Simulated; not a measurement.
CaSi: what symmetry allows forces and stress to be

```
CELL_PARAMETERS angstrom
2.35405 -5.33500 0.02370
2.35405 5.33500 -0.02370
0.00000 -0.01716 3.95344
ATOMIC_POSITIONS crystal
Ca 0.64256 0.35744 0.24777
Ca 0.35744 0.64256 0.75223
Si 0.92232 0.07768 0.27834
Si 0.07768 0.92232 0.72166
```

Level of theory: DFT PBE, scalar-relativistic, plane waves, PAW.

Settings: cutoff 420 eV, Γ-centred mesh 10×10×12 on the computed 4-atom cell, Gaussian smearing of 0.10 eV; no spin polarisation.

This distorted cell has space group C2/m, with 4 operations.

**Question.** Without a calculation: in which directions can each atom feel a force?

**Answer.** A force must be left unchanged by every operation that keeps its atom in place, so it lies in the space that those operations leave fixed. Atoms that the group maps onto each other feel forces of one size.
```csv
atom,site symmetry,operations at the site,equivalent to atom,allowed force (Cartesian)
Ca1,m,2,1,"in the plane normal to (1.00, 0.00, 0.00)"
Ca2,m,2,1,"in the plane normal to (1.00, 0.00, 0.00)"
Si3,m,2,3,"in the plane normal to (1.00, 0.00, 0.00)"
Si4,m,2,3,"in the plane normal to (1.00, 0.00, 0.00)"
```

That leaves 4 independent force components of 12. A relaxation in this cell that keeps the symmetry moves the atoms in these directions alone.

**Question.** And the stress tensor?

**Answer.** It must be invariant under the point group, which leaves 4 independent components: xz, xy vanish.

**Question.** Do the computed values obey this?

**Answer.** Yes. Forces (eV/Å):
```
Ca1  0.000  0.358 -0.161
Ca2  0.000 -0.358  0.161
Si3  0.000 -0.809 -0.844
Si4  0.000  0.809  0.844
```

Stress (GPa, compression positive, xx yy zz yz xz xy): -3.15 -0.78 -2.11 -1.09 0.00 0.00. The program imposes the same operations on density, forces and stress, so this confirms the analysis and is no independent test of the calculation.

Cost: the PBE single point behind this (4 atoms in its input) took 82 s (wall time) on one thread (processor not recorded). The program was a development build.
